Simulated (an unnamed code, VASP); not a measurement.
Given: the input of a run of the unnamed code on Fe2Si.

input.yaml

```yaml
crystal:
  lattice:
    - [3.8999392367, 0.0, 0.0]
    - [-1.9499696184, 3.3774464522, 0.0]
    - [0.0, 0.0, 4.81744308]
  atoms:
    - { symbol: Fe, position: [0.0, 0.0, 0.0], spin: 3.0 }
    - { symbol: Fe, position: [0.0, 0.0, 0.5], spin: 3.0 }
    - { symbol: Fe, position: [0.6666666667, 0.3333333333, 0.3209279], spin: 3.0 }
    - { symbol: Fe, position: [0.3333333333, 0.6666666667, 0.6790721], spin: 3.0 }
    - { symbol: Si, position: [0.3333333333, 0.6666666667, 0.18118304] }
    - { symbol: Si, position: [0.6666666667, 0.3333333333, 0.81881696] }
hamiltonian:
  xc: pbe
  pseudopotentials: { kind: paw }
magnetization:
  spin_polarized: true
kpoints:
  mp_grid: { grid: [8, 8, 6] }
scf:
  occupations: { method: fermi_dirac, width: 0.05 }
output:
  forces: true
  stress: true
  eigenvalues: true
```

Potentials or basis: unnamed-code PAW.

Command:

```sh
$ dft run input.yaml --threads 2 --pin off --max-ram 5120MiB --backend cpu --events-out ev --progress --plain --runs-dir out
```

Question: Translate it to VASP 6.6.1. Potentials there: VASP PAW PBE potentials, release 64 (Fe, Si).

Answer: As run (the cutoff follows the program's own potentials):

Contents of INCAR:

```
SYSTEM = Fe2Si
PREC     = Accurate       ! precision mode
ENCUT    = 520            ! plane-wave cutoff, eV
EDIFF    = 1E-7           ! SCF threshold, eV
ISMEAR   = -1             ! smearing method
SIGMA    = 0.05           ! smearing width, eV
LREAL    = .False.        ! projectors in reciprocal space
LASPH    = .True.         ! aspherical terms in the spheres
NELM     = 120            ! most SCF steps
ALGO     = Normal         ! electronic algorithm
ISIF     = 2              ! what is computed and relaxed
LWAVE    = .False.        ! write WAVECAR
LCHARG   = .True.         ! write CHGCAR
ISPIN    = 2              ! spin polarisation
MAGMOM   = 3 3 3 3 0 0    ! initial moments
LORBIT   = 11             ! projections on sites
LMAXMIX  = 4              ! l up to which the mixer works
GGA      = PE             ! functional
LELF     = .True.         ! ELF
LVHAR    = .True.       
NBANDS   = 33             ! bands
```

The input KPOINTS:

```
regular mesh
0
Gamma
  8 8 6
  0 0 0
```

File POSCAR:

```
Fe2Si
1.0
    3.8999392367      0.0000000000      0.0000000000
   -1.9499696184      3.3774464522      0.0000000000
    0.0000000000      0.0000000000      4.8174430800
Fe Si
4 2
Direct
    0.0000000000      0.0000000000      0.0000000000
    0.0000000000      0.0000000000      0.5000000000
    0.6666666667      0.3333333333      0.3209279000
    0.3333333333      0.6666666667      0.6790721000
    0.3333333333      0.6666666667      0.1811830400
    0.6666666667      0.3333333333      0.8188169600
```

Potentials or basis: VASP PAW PBE potentials, release 64 (Fe, Si).

Command:

```bash
$ cat potpaw_PBE.64/Fe/POTCAR potpaw_PBE.64/Si/POTCAR > POTCAR
$ mpirun -np 1 vasp_std > vasp.out
```

Both were run:

|  | VASP | unnamed code | unnamed code less VASP |
| --- | --- | --- | --- |
| gap on the k mesh at the Fermi level (eV) | none | none | - |
| pressure (GPa) | 4.3 | 4.3 | -0.03 |
| largest component of the traceless stress (GPa) | 0.83 | 0.85 | +0.026 |
| rms of the force components (eV/Å) | 0.031 | 0.026 | -0.0052 |
| net moment per atom (μB) | 0.67 | 0.67 | -0.001 |
| size of the moment on the site where the two differ most (μB) | 0.14 | 0.16 | +0.023 |

Site moments also hang on the region over which each program counts them. Atom by atom the forces differ by 0.007 eV/Å (rms over components). A gap of «none» marks a metal or a gap that the smearing closes. The two sets of potentials don't hold the same shells in valence.

Time and hardware:

- unnamed code: 19 s of wall time on 2 threads of an Arm Neoverse V1, started by `dft run input.yaml --threads 2 --pin off --max-ram 5120MiB --backend cpu --events-out ev --progress --plain --runs-dir out`.

Each run was timed once on a host shared with other jobs, which can slow it. A time includes anything else that the run computed. The unnamed code was a development build. These times show the scale of the cost.
